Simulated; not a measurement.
CrAgS$_{2}$, one cell by several methods

```
CELL_PARAMETERS angstrom
1.74870 1.00961 6.82700
-1.74870 1.00961 6.82700
0.00000 -2.01922 6.82700
ATOMIC_POSITIONS crystal
Cr 0.00000 0.00000 0.00000
Ag 0.15600 0.15600 0.15600
S 0.27130 0.27130 0.27130
S 0.73410 0.73410 0.73410
```

Atom numbers follow the list: Cr1, Ag2, S3, S4.

The cell is a measured one (Crystallography Open Database entry 9012115); the temperature and pressure of the measurement aren't taken into account, and nothing was relaxed. It differs from other determinations.

The magnetic state is the one reached from the start moments; no search over orders was made, so it needn't be the ground state.

Methods: DFT, PBE, PAW with the program's default frozen-core files, scalar-relativistic; DFT, PBE, all-electron LAPW, scalar-relativistic.

For PAW: a Γ-centred 11×11×11 k mesh, Fermi–Dirac smearing of 0.08 eV, cutoff 420 eV, spin-polarised from start moments Cr1 3 μB. LAPW targets a basis error of 0.5 meV/atom. The runs share mesh, smearing and spin set-up. Plane-wave (PAW) pressures include the program's estimate of the Pulay term.

Stress and pressure are positive in compression.

Levels count from the top of the valence band.

PAW results:

| quantity | PAW |
| --- | --- |
| pressure (GPa) | 1.11 |
| force on Cr1, z (eV/Å) | 0.078 |
| force on Ag2, z (eV/Å) | -0.388 |
| force on S3, z (eV/Å) | 0.542 |
| force on S4, z (eV/Å) | -0.232 |
| band gap (eV) | 0.722 |
| moment of the cell (μB) | 2.999 |
| highest filled spin-up level at S2 (eV) | -0.389 |
| lowest empty spin-up level at S2 (eV) | 1.261 |
| highest filled spin-up level at T (eV) | -0.454 |
| lowest empty spin-up level at T (eV) | 2.474 |
| highest filled spin-up level at L (eV) | -0.560 |
| lowest empty spin-up level at L (eV) | 1.576 |

What does all-electron LAPW give for the same quantities?


```csv
quantity,LAPW
pressure (GPa),1.12
"force on Cr1, z (eV/Å)",0.081
"force on Ag2, z (eV/Å)",-0.392
"force on S3, z (eV/Å)",0.546
"force on S4, z (eV/Å)",-0.235
band gap (eV),0.733
moment of the cell (μB),2.999
highest filled spin-up level at S2 (eV),-0.392
lowest empty spin-up level at S2 (eV),1.281
highest filled spin-up level at T (eV),-0.456
lowest empty spin-up level at T (eV),2.489
highest filled spin-up level at L (eV),-0.563
lowest empty spin-up level at L (eV),1.597
```

Time and hardware: of two timed runs behind this (inputs of 4 atoms), the shorter took 76 s of wall time and the longer 5.5 min, on one thread (processor not recorded). The program was a development build.
